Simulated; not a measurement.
A run of the program is set up as follows.

File input.yaml:

```yaml
crystal:
  lattice:
    - [3.146767, 0.0, 0.0]
    - [0.0, 3.146767, 0.0]
    - [0.0, 0.0, 4.4577]
  atoms:
    - { symbol: Ta, position: [0.5, 0.5, 0.5] }
    - { symbol: Ta, position: [0.0, 0.0, 0.0] }
    - { symbol: "N", position: [0.5, 0.5, 0.0] }
    - { symbol: C, position: [0.0, 0.0, 0.5] }
hamiltonian:
  xc: { exchange: r2scan, correlation: r2scan, exx: { coeff: 0.5 } }
  pseudopotentials: { kind: paw }
kpoints:
  mp_grid: { grid: [5, 5, 4] }
scf:
  occupations: { method: fermi_dirac, width: 0.05 }
output:
  forces: true
  stress: true
  eigenvalues: true
  write_density: true
  write_potential: true
  elf: true
  volumetric_format: npy
```

Potentials or basis: built-in PAW.

Launch:

```sh
$ dft run input.yaml --threads 2 --pin off --max-ram 5632MiB --backend cpu --events-out ev --progress --plain --runs-dir out
```

(1) What does it give for the pressure?

(2) What does it give for the band gap on the k mesh?

Results:

(1) -15.7 GPa.

(2) none (metal or under the smearing width).

Caveat: the k mesh is coarse (spacing up to 0.40 Å⁻¹), so the values aren't converged, least of all with exact exchange; the PAW data sets come from PBE, with cores solved anew for the run's functional, which leaves a small shift of forces and pressure; the thresholds are loose for stress.

Timing: the run behind this (4 atoms in its input) took 53 s (wall time) on 2 threads of AMD EPYC 7R43 (Zen 3), with a peak memory of 1.5 GiB. The host was shared with other jobs. The program was a development build.
